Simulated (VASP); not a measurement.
A run of VASP 6.6.1 is set up as follows.

File INCAR:

```
ALGO = Normal
EDIFF = 1E-6
EDIFFG = -0.01
ENCUT = 600
GGA = PE
IBRION = 2
ISIF = 4
ISMEAR = 0
LASPH = T
LCHARG = F
LREAL = F
LWAVE = F
NELM = 80
NSW = 60
PREC = Accurate
SIGMA = 0.05
```

KPOINTS

```
k-points
0
Gamma
  14 14 12
```

File POSCAR:

```
NbB2
1.0
    3.1475745893      0.0000000000      0.0000000000
   -1.5737872946      2.7258795546      0.0000000000
    0.0000000000      0.0000000000      3.3752923910
Nb B
1 2
Direct
    0.0000000000      0.0000000000      0.0000000000
    0.3333333333      0.6666666667      0.5000000000
    0.6666666667      0.3333333333      0.5000000000
```

Potentials or basis: VASP PAW PBE potentials, release 64 (Nb_sv, B).

Run with:

```console
$ cat potpaw_PBE.64/Nb_sv/POTCAR potpaw_PBE.64/B/POTCAR > POTCAR
$ mpirun -np 1 vasp_std > vasp.out
```

Problem. Estimate the band gap on the k mesh.

Solution. None (metal or under the smearing width).

Stress tensor (GPa, compression positive):
```
-10.72   0.00   0.00
  0.00 -10.72   0.00
  0.00   0.00 -10.63
```

Cost: the PBE cell relaxation behind this (3 atoms in its input) needed 92 s of wall time on one MPI rank of Intel Xeon Platinum 8259CL (Skylake/Cascade Lake). The host was shared with other jobs, which can slow a run.
